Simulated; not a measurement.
**Gradients around a point defect in KBr with oxygen replacing Br**

Defect: oxygen replacing Br, cell charge -1, 32 atoms; a supercell of KBr (CsCl type, Pm-3m) built from a computed structure from the Materials Project (it need not be an observed phase), with all atoms left at the host's positions.

Space group Fm-3m (No. 225); a = 16.1740 Å.

```
site  Wyckoff  site symmetry       x       y       z
  K1      32f            .3m  0.3750  0.8750  0.8750
  K6      32f            .3m  0.6250  0.1250  0.3750
   O       4b           m-3m  0.5000  0.0000  0.0000
Br18      24d           m.mm  0.5000  0.2500  0.2500
Br21       8c           -43m  0.7500  0.2500  0.2500
Br24      24e           4m.m  0.7500  0.5000  0.5000
Br28       4a           m-3m  0.0000  0.5000  0.5000
```

One atom of each set is listed; the run and its k-mesh use a cell of 32 atoms with edges of 11.44, 11.44, 11.44 Å.

Computed with an electronic-structure code: DFT, PBE, plane waves and PAW, scalar-relativistic, 420 eV cutoff, Γ-centred 2×2×2 k-points, Fermi–Dirac smearing 0.01 eV, cell charge -1.

Conventions: |V_zz| ≥ |V_yy| ≥ |V_xx|, η = (V_xx − V_yy)/V_zz, C_Q = eQV_zz/h.

Moments used: Q(17O) = -25.58 mb; Q(39K) = 60.30 mb; Q(79Br) = 308.7 mb.

Question: List the sites by distance from the defect with their parameters.

Answer: The run is not spin-polarised.

| site | atoms alike | distance (Å) | to the next image (Å) | V_zz (10²¹ V/m²) | η | C_Q (MHz) |
| --- | --- | --- | --- | --- | --- | --- |
| O | 1 | 0.00 | 11.44 | 0.00 | – | 0 |
| K1 | 8 | 3.50 | 8.81 | -0.75 | 0.00 | -1.09 |
| Br24 | 6 | 4.04 | 9.04 | -2.05 | 0.00 | -15.3 |
| Br18 | 6 | 5.72 | 5.72 | -1.22 | 0.12 | -9.10 |
| K6 | 8 | 6.71 | 6.71 | 0.078 | 0.00 | 0.114 |
| Br21 | 2 | 7.00 | 7.00 | 0.00 | – | 0 |
| Br28 | 1 | 8.09 | 8.09 | 0.00 | – | 0 |

In the pure host every site is cubic and has no gradient, so all of these come from the defect and its images.

The impurity has 8 K at 3.50 Å.

The defect repeats with the cell of 32 atoms, so it feels its images. Br18, K6, Br21 and Br28 lie about as near to a second image as to the first, so V_zz and η there (zeros too) aren't those beside a lone defect. A uniform background compensates the cell's charge. With a gap of 0.3 eV on this mesh, small gradients can still move by 0.1 × 10²¹ V/m² or more as the k-mesh gets denser. The neighbours have not yet relaxed around the defect (largest force 0.57 eV/Å), and relaxing can change the values around it severalfold.

The run behind this (32 atoms in its input) took 57 s (wall time) on one thread of Intel Xeon Platinum 8488C (Sapphire Rapids). The command was `dft run input.yaml --threads 1 --pin off --max-ram 3072MiB --backend cpu --events-out ev --progress --plain --runs-dir out`. The machine was shared with other jobs. The program was a development build.
